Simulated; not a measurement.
A plane-wave DFT run (scalar-relativistic PAW potentials unless the input names others): input and command.

```yaml
crystal:
  lattice:
    - [0.0, 3.4855, 3.4855]
    - [3.4855, 0.0, 3.4855]
    - [3.4855, 3.4855, 0.0]
  atoms:
    - { symbol: Sr, position: [0.0, 0.0, 0.0] }
    - { symbol: Cl, position: [0.25, 0.25, 0.25] }
    - { symbol: Cl, position: [0.7715177163, 0.7715177163, 0.7284822837] }
basis:
  ecutwfc: "50 eV"
kpoints:
  mp_grid: { grid: [6, 6, 6] }
hamiltonian:
  xc: pbe
scf:
  occupations: { method: gaussian, width: 0.02 }
  max_iter: 60
output:
  forces: true
  eigenvalues: true
  stress: true
```

```bash
dft run input.yaml --threads 1 --pin off --max-ram 1331MiB --backend cpu --events-out ev --progress --plain --runs-dir out
```

Abridged log:
```
Pseudopotentials: kind: paw
Pseudopotential: Sr, paw, valence charge 10, recommended cutoff 420 eV (normal)
Pseudopotential: Cl, paw, valence charge 7, recommended cutoff 420 eV (normal)
Functional definition: PBE
Crystal: 3 atoms, lattice volume = 84.689 Å³
Basis set: ecut = 50 eV, 65 PW (Γ), exchange–correlation on 24×24×24 points (8 copies of the dense FFT grid, shifted against one another)
Bands: 16, of which v1, the nominal top of the filled ones, is band 12 counted from 1 (11 counted from 0)
Symmetry: 4 space group operations
Space group: Imm2 (ITA 44), of the structure as read, at distance tolerance 4.4e-5 Å
k-points: 46 of 216 (time reversal used)
Initial density: superposition of atomic densities (neutral atoms: chi_scale 0, normalization atom), corrected by the library's trained network
Initial wavefunctions: pseudopotential atomic-orbital guess
Functional: x = pbe(κ = 0.804, μ = 0.21951497), c = pbe(β = 0.06672455)
SCF iter   1: F=—  HF=-5598.244950 eV  |F-HF|=—  |Δ(HF+E_count)|=         —  Δρ=2.67e-1  dr2=6.67e1  ethr=1.77e-3  ⟨swp⟩=6.0  Hψ=3709  notcnv=0
SCF iter   2: F=—  HF=-5567.515638 eV  |F-HF|=—  |Δ(HF+E_count)|=    3.07e1  Δρ=1.17e-1  dr2=1.08e1  ethr=1.77e-3  ⟨swp⟩=3.0  Hψ=2288  notcnv=0
SCF iter   3: F=—  HF=-5561.866044 eV  |F-HF|=—  |Δ(HF+E_count)|=    5.65e0  Δρ=1.19e-2  dr2=8.94e-2  ethr=1.77e-3  ⟨swp⟩=3.1  Hψ=1763  notcnv=0
SCF iter   4: F=—  HF=-5561.851748 eV  |F-HF|=—  |Δ(HF+E_count)|=   1.43e-2  Δρ=2.01e-3  dr2=7.07e-3  ethr=3.73e-4  ⟨swp⟩=2.6  Hψ=1551  notcnv=0
SCF iter   5: F=—  HF=-5561.849767 eV  |F-HF|=—  |Δ(HF+E_count)|=   1.98e-3  Δρ=6.23e-4  dr2=2.63e-4  ethr=2.95e-5  ⟨swp⟩=2.3  Hψ=1239  notcnv=0
SCF iter   6: F=—  HF=-5561.849848 eV  |F-HF|=—  |Δ(HF+E_count)|=   8.14e-5  Δρ=5.22e-5  dr2=4.93e-6  ethr=1.09e-6  ⟨swp⟩=2.5  Hψ=1189  notcnv=0
SCF iter   7: F=—  HF=-5561.782897 eV  |F-HF|=—  |Δ(HF+E_count)|=   6.70e-2  Δρ=1.65e-4  dr2=3.65e-5  ethr=2.06e-8  ⟨swp⟩=3.0  Hψ=1648  notcnv=0
SCF iter   8: F=—  HF=-5561.782893 eV  |F-HF|=—  |Δ(HF+E_count)|=   4.23e-6  Δρ=1.35e-4  dr2=2.43e-5  ethr=2.06e-8  ⟨swp⟩=1.0  Hψ=736  notcnv=0
SCF iter   9: F=—  HF=-5561.782886 eV  |F-HF|=—  |Δ(HF+E_count)|=   7.76e-6  Δρ=1.62e-5  dr2=3.02e-7  ethr=2.06e-8  ⟨swp⟩=2.0  Hψ=1227  notcnv=0
SCF iter  10: F=-5561.782885 eV  HF=-5561.782885 eV  |F-HF|=5.73e-9  |Δ(HF+E_count)|=   5.67e-8  Δρ=2.80e-6  dr2=1.04e-8  ethr=4.17e-10  ⟨swp⟩=5.8  Hψ=3324  notcnv=0
SCF 1 converged in 10 iterations: F = -5561.782885 eV  dr2 = 1.04e-8
SCF converged after 10 iterations
Free energy (F): -5561.782885 eV
Harris-Foulkes:  -5561.782885 eV  (|F-HF|=5.73e-9)
Internal energy: -5561.782885 eV  (E = F + TS)
E sigma→0 (E₀):  -5561.782885 eV
Fermi energy:    7.620869 eV
--- Forces (eV/Å), atoms counted from 1 ---
  atom   1  Sr     0.00000000     0.00000000    -0.74597379
  atom   2  Cl     0.00000000     0.00000000     0.17610344
  atom   3  Cl     0.00000000     0.00000000     0.55267735
--- Stress (GPa, compression-positive) ---
       -6.520141      -2.857246       0.000000
       -2.857246      -6.520141       0.000000
        0.000000       0.000000      -6.498370
  P = ⅓ Tr σ = -6.5129 GPa (-65.129 kbar)
```

What should be changed?

The fault is a cutoff far too low (basis.ecutwfc: 420 → "50 eV", the first being the value of the sound run). Setting it back cures it. The log, from which this was withheld above, says: «Warning: basis.ecutwfc = 50 eV is below the records' recommended 420 eV, and the density's cutoff is lower with it unless basis.ecutrho_ratio is high enough to keep the records' density cutoff: compare with a run at a higher cutoff» The run converged all the same, with an energy at zero smearing 49.6 eV/atom above the reference's, pressure -6.51 GPa, largest force 0.746 eV/Å, gap on the mesh 1.81 eV, so convergence alone doesn't show that an input is right. A reference run from the same start on usual settings converged with pressure 1.27 GPa, largest force 0.423 eV/Å, gap on the mesh 5.32 eV.

Time and hardware: of two timed runs behind this (inputs of 3 atoms), the shorter took 3.4 s of wall time and the longer 13 s, on one thread (processor not recorded). Of these: PBE single point, 13 s. The program was a development build.
